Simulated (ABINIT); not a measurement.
Crystal: GaAs.

```
As Ga
1.0
    -2.47805    2.63170    1.48483
     2.47805   -2.63170    1.48483
     2.47805    2.63170   -1.48483
As Ga
1 1
Direct
  0.95242 0.95242 0.00000
  0.60206 0.10206 0.50000
```

Measurements of this composition are mostly on another form, of space group No. 216.

* Program: ABINIT 10.8.3 (patched build)
* Task: relaxation of cell and atoms
* Functional: PBEsol
* Potentials or basis: JTH PAW PBE v2.0
* Cutoff: 463 eV
* k mesh: 8 × 8 × 8
* Occupations: fermi-dirac, width 0.05 eV
* Spin: no spin polarisation

At the start: pressure -3.8 GPa; volume 19.37 Å³/atom.

Q: How do energy, volume and symmetry change on relaxing?

A: Over 8 steps the energy falls by 14.1 meV/atom and the volume is 18.30 Å³/atom (-5.5 %); space group Imm2 (No. 44, to 0.05 Å).

Step by step:
```csv
step,energy change (eV),largest force (eV/Å),pressure (GPa),volume (Å³)
1,0.0000,0.0079,-3.82,38.73
2,-0.0100,0.0080,-3.08,38.28
3,-0.0271,0.0110,0.36,36.50
4,-0.0275,0.0112,0.06,36.63
5,-0.0278,0.0125,-0.11,36.69
6,-0.0281,0.0153,-0.15,36.69
7,-0.0282,0.0168,-0.06,36.64
8,-0.0282,0.0177,0.01,36.60
```

Final structure:
```
As Ga
1.0
    -2.45438    2.58479    1.44247
     2.45438   -2.58479    1.44247
     2.45438    2.58479   -1.44247
As Ga
1 1
Direct
  0.95172 0.95172 0.00000
  0.60276 0.10276 0.50000
```

Caveat: the PAW data sets were made with another functional, which shifts forces and pressure a little.

Run time: the PBEsol cell relaxation behind this (2 atoms in its input) took 6.4 min on one thread of Intel Xeon Platinum 8488C (Sapphire Rapids). Command: `abinit run.abi > log 2>&1`. The host was shared with other jobs, which can slow a run.
